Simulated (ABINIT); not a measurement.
The system is LuBi.

```
Bi Lu
1.0
     0.00000    3.10197    3.10197
     3.10197    0.00000    3.10197
     3.10197    3.10197    0.00000
Bi Lu
1 1
Direct
  0.00000 0.00000 0.00000
  0.50000 0.50000 0.50000
```

The cell comes from a database or a generator and needn't be the stable form of this composition.

| Property | Result |
| --- | --- |
| Program | ABINIT 10.8.3 (patched build) |
| Task | single point |
| Functional | PBE |
| Potentials or basis | JTH PAW PBE v2.0 |
| Cutoff | 626 eV |
| k mesh | 8 × 8 × 8 |
| Occupations | fermi-dirac, width 0.05 eV |
| Spin | no spin polarisation |

On this cell: pressure 0.6 GPa; largest force zero by symmetry; band gap on the k mesh none (metal or under the smearing width).

The same run follows on a disturbed copy (atoms moved at random, drawn with an rms of 0.05 Å):

```
CELL_PARAMETERS angstrom
0.00000 3.10197 3.10197
3.10197 0.00000 3.10197
3.10197 3.10197 0.00000
ATOMIC_POSITIONS crystal
Bi 0.01135 0.99425 0.99704
Lu 0.50990 0.50684 0.49085
```

What does the disturbed cell give?

The energy (extrapolated to zero smearing) moves by +2.5 meV/atom; pressure 0.6 GPa; largest force 0.218 eV/Å; band gap on the k mesh none (metal or under the smearing width).

Forces on the atoms (eV/Å):
```
Bi   0.093 -0.111  0.163
Lu  -0.093  0.111 -0.163
```

Caveats: spin-orbit coupling is left out, which moves the levels of the heavy elements.

Cost: of two timed runs behind this (PBE single point; inputs of 2 atoms), the shorter took 69 s of wall time and the longer 11 min, on one thread of Arm Neoverse V2. Launch command: `abinit run.abi > log 2>&1`. The hosts were shared, so the times are rough.
